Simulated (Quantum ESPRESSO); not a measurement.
VRu under changes of volume

One of the cells (13.365 Å³/atom); the others are scaled copies at fixed shape and fractional positions:

```xyz
2
Lattice="2.9900 0.0000 0.0000 0.0000 2.9900 0.0000 0.0000 0.0000 2.9900" Properties=species:S:1:pos:R:3 pbc="T T T"
Ru    0.0000    0.0000    0.0000
V     1.4950    1.4950    1.4950
```

- Program: Quantum ESPRESSO 7.5
- Functional: PBE
- Potentials or basis: SSSP 1.3 efficiency PBE
- Cutoff: 816 eV
- Density cutoff: 5987 eV
- k mesh: 9 × 9 × 9
- Occupations: fermi-dirac, width 0.05 eV
- Spin: collinear spin, ferromagnetic start
- Starting moments: [1.0, 2.0] μB

```csv
volume (Å³/atom),energy over the lowest point (meV/atom),pressure (GPa),moment (μB per cell)
12.564,?,?,?
12.831,36.45,15.7,0.35
13.098,15.07,9.7,0.46
13.365,3.29,4.2,0.55
13.633,0.00,-0.6,0.63
13.900,4.48,-5.0,0.68
14.167,16.04,-9.0,0.71
```

Task: What does the run at 12.564 Å³/atom give?

Result: Energy over the lowest point 68.40 meV/atom; pressure 22.6 GPa; moment 0.21 μB per cell.

Worked out: A Birch-Murnaghan fit of order 3 (a polynomial in V^(-2/3)) to the other rows has its minimum at 13.61 Å³/atom with B0 = V·E''(V) = 239 GPa and B' = 4.1. It gives 68.29 meV/atom at 12.564 Å³/atom, against the run's 68.40, and -dE/dV = 22.5 GPa, against 22.6. A parabola through the other rows of the moment, of slope 0.534 μB per Å³/atom there, extrapolates to 0.22 μB, against the run's 0.21.

Energies are extrapolated to zero smearing.

Timing: 7 timed runs behind this (PBE single point; inputs of 2 atoms) needed 45 to 55 s of wall time each (median 47 s), on one thread of Arm Neoverse V2. Launch command: `OMP_NUM_THREADS=1 pw.x -in pw.in > pw.out`. The hosts were shared with other jobs.
